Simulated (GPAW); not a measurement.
Here is a GPAW 26.7.0 calculation.

File run.py:

```python
from ase.filters import FrechetCellFilter
from ase.io import read, write
from ase.optimize import FIRE
from ase.units import GPa
from gpaw import GPAW, PW

atoms = read('MnS.xyz')
atoms.set_initial_magnetic_moments([4.0, 0.0])

calc = GPAW(mode=PW(600),
            xc='revPBE',
            kpts={'size': (9, 9, 9), 'gamma': True},
            occupations={'name': 'fermi-dirac', 'width': 0.05},
            nbands=21,
            convergence={'density': 1e-05, 'forces': 0.0001},
            maxiter=150,
            txt='gpaw.txt')
atoms.calc = calc
opt = FIRE(FrechetCellFilter(atoms, scalar_pressure=1 * GPa), trajectory='relax.traj', logfile='-')
done = opt.run(fmax=0.02, steps=40)
calc.write('gs.gpw')
write('result.traj', atoms)
print('Converged:', done)
print('Cell:', atoms.cell.cellpar().round(4))
print('Volume:', round(atoms.get_volume(), 4))
print(atoms.get_scaled_positions().round(5))
```

Contents of MnS.xyz:

```xyz
2
Lattice="0.0000000000 2.4734634191 2.4734634191 2.4734634191 0.0000000000 2.4734634191 2.4734634191 2.4734634191 0.0000000000" Properties=species:S:1:pos:R:3 pbc="T T T"
Mn     0.0000000000      0.0000000000      0.0000000000
S      3.7101951286      3.7101951286      3.7101951286
```

Potentials or basis: the program's PAW data sets (release 1.2.1) made for this functional, pw.

Run with:

```sh
$ OMP_NUM_THREADS=1 python run.py
```

Q: Estimate the band gap on the k mesh.

A: None (metal or under the smearing width).

Q: What does it give for the site moments?

A: Mn +0.22; S -0.00 μB.

Final structure:
```xyz
2
Lattice="0.0000 2.5071 2.5071 2.5071 0.0000 2.5071 2.5071 2.5071 0.0000" Properties=species:S:1:pos:R:3 pbc="T T T"
Mn    0.0000    0.0000    0.0000
S     3.7607    3.7607    3.7607
```

Caveat: each step starts from the last one's moments, so a moment once lost doesn't come back; the real-space grid changes only in steps as the cell moves; semilocal functionals often make such compounds metallic where correlation or magnetic order opens a gap, which also shifts bond lengths. With open d or f shells a metallic result of revPBE can be an artefact of self-interaction; +U or a hybrid may open a gap.

Cost: the revPBE cell relaxation behind this (2 atoms in its input) needed 4 min of wall time on one thread of Arm Neoverse N1. The host was shared, so the time is rough.
